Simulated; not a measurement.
**Na3N: tests of the settings**

An exercise on one series of results from a longer session: the logs are not shown, and one member is left open.

Computed with an electronic-structure code (DFT PBE, scalar-relativistic, plane waves, PAW for the base; runs at other levels say so in their headings and inputs, unless a step's input says otherwise).

## The starting structure

Symmetry: Pm-3m, No. 221, cubic system. The conventional cell has a = 4.725 Å, b = 4.725 Å, c = 4.725 Å, α = 90.00°, β = 90.00°, γ = 90.00°. Around Na (site symmetry 4/mmm) lie 2 N at 2.36 Å. N (site symmetry m-3m) is surrounded by 6 Na at 2.36 Å.

Coordinates:

```cif
data_structure
_symmetry_space_group_name_H-M 'Pm-3m'
_symmetry_Int_Tables_number 221
_cell_length_a 4.7250
_cell_length_b 4.7250
_cell_length_c 4.7250
_cell_angle_alpha 90.000
_cell_angle_beta 90.000
_cell_angle_gamma 90.000
_cell_volume 105.49
loop_
_atom_site_label
_atom_site_type_symbol
_atom_site_symmetry_multiplicity
_atom_site_Wyckoff_symbol
_atom_site_fract_x
_atom_site_fract_y
_atom_site_fract_z
_atom_site_occupancy
Na1 Na 3 d 0.50000 0.00000 0.00000 1
N1 N 1 a 0.00000 0.00000 0.00000 1
```

The structure comes from the Crystallography Open Database; it is used as listed.

Set-up of the first run:

input.yaml

```yaml
crystal:
  lattice:
    - [4.725, 0.0, 0.0]
    - [0.0, 4.725, 0.0]
    - [0.0, 0.0, 4.725]
  atoms:
    - { symbol: Na, position: [0.5, 0.0, 0.0] }
    - { symbol: Na, position: [0.0, 0.5, 0.0] }
    - { symbol: Na, position: [0.0, 0.0, 0.5] }
    - { symbol: "N", position: [0.0, 0.0, 0.0] }
basis:
  ecutwfc: 420
kpoints:
  mp_grid: { grid: [4, 4, 4] }
hamiltonian:
  xc: pbe
scf:
  occupations: { method: gaussian, width: 0.1 }
output:
  forces: true
  stress: true
  eigenvalues: true
```

Among the steps run: Probe: one point at the start; The base run, for reference; Functional: LDA; Functional set to PBEsol; Functional set to r2SCAN.

One of the session's tables, all rows but one given; the rest of the session is left out.

It belongs to the step «The sweep of the functional side by side». 

```
functional  pressure (GPa)
       PBE             0.3
       LDA            -1.6
    PBEsol            -0.4
    r2SCAN               ?
```

**Question.** Estimate the row for r2SCAN.

**Answer.** pressure (GPa): -0.2. In the column «pressure (GPa)» it lies between PBEsol (-0.4) and PBE (0.3).

Caveats from the session: Spin polarisation is off in the runs that give these values; a magnetic solution could lie lower.

Wall-clock times with 4 atoms in the input, where recorded: PBE single point (2 runs), 0.41 to 1.6 s each; LDA single point, 1.3 s; PBEsol single point, 1.3 s; r2SCAN single point, 3.3 s; PBE single point with spin-orbit coupling, 9 s. They ran on 2 threads (processor not recorded). Each time covers all that its run computed. The program was a development build.
